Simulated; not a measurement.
**SrTl: enthalpy against pressure**

SrTl, Pm-3m, a = 4.067 Å. The structure is a COD entry; whether it is the stable form wasn't checked. The program: r2SCAN, PAW, 500 eV, Γ-centred 10×10×10 mesh on 2 atoms, Gaussian smearing 0.10 eV; no spin polarisation. Cell and atoms are relaxed at each pressure, and no other structure is tried, so the rows at high pressure may lie past a change of phase. y is the enthalpy over the state at zero pressure; there V0 = 33.644 Å³/atom. The pressures are the targets, met within 0.07 GPa.

| P (GPa) | y (eV/atom) |
| --- | --- |
| -2.0 | -0.4363 |
| 0.0 | 0.0000 |
| 2.0 | 0.4075 |
| 5.0 | 0.9818 |
| 10.0 | ? |
| 20.0 | 3.4721 |
| 40.0 | 6.2979 |

Problem. Fit y = c1 P + c2 P² + c3 P³ to the other rows, say what c1 and c2 mean, and predict the missing value.

Solution. Least squares on the rows shown. y = 0.20826 P − 0.0022004 P² + 2.3254×10⁻⁵ P³. Since dH/dP = V, c1 is V0: 0.20826 eV/GPa × 160.2 = 33.363 Å³ against 33.644; c2 = −V0/(2B0) gives B0 = 47 GPa, where a Birch–Murnaghan fit to the volumes of the same runs (not shown) gives 30 GPa: a cubic over this range folds the higher terms into c2. Above P = −c2/(3 c3) = 32 GPa the cubic's slope, the volume, would rise with pressure, so the form fails there. At P = 10.0 the fit asked for gives 1.8858 eV/atom. The run gave 1.8672 eV/atom, so the fit is 0.0186 eV/atom too high, 0.28 % of the span of the series, against an rms of 0.0059 eV/atom on the fitted rows. With a term in P⁴ added, a fit to the same known rows predicts 1.8587 eV/atom, a smaller miss on the other side. Also, this row ran on the mesh 12×12×12, its neighbour on 10×10×10, which can shift it a little.

The mesh isn't the same in all rows (10×10×10, 12×12×12). Spin–orbit coupling is left out, which can shift energies with elements as heavy as these.

Time and hardware: 7 of the runs behind this (inputs of 2 atoms) took 29 to 48 s of wall time each (median 37 s), on one thread of AMD EPYC 7R43 (Zen 3) or Arm Neoverse V1. For example: r2SCAN cell relaxation, 37 s. Launch command: `dft run input.yaml --threads 1 --pin off --max-ram 2560MiB --backend cpu --events-out ev --progress --plain --runs-dir out`. The hosts were shared, so the times are rough. The program was a development build.
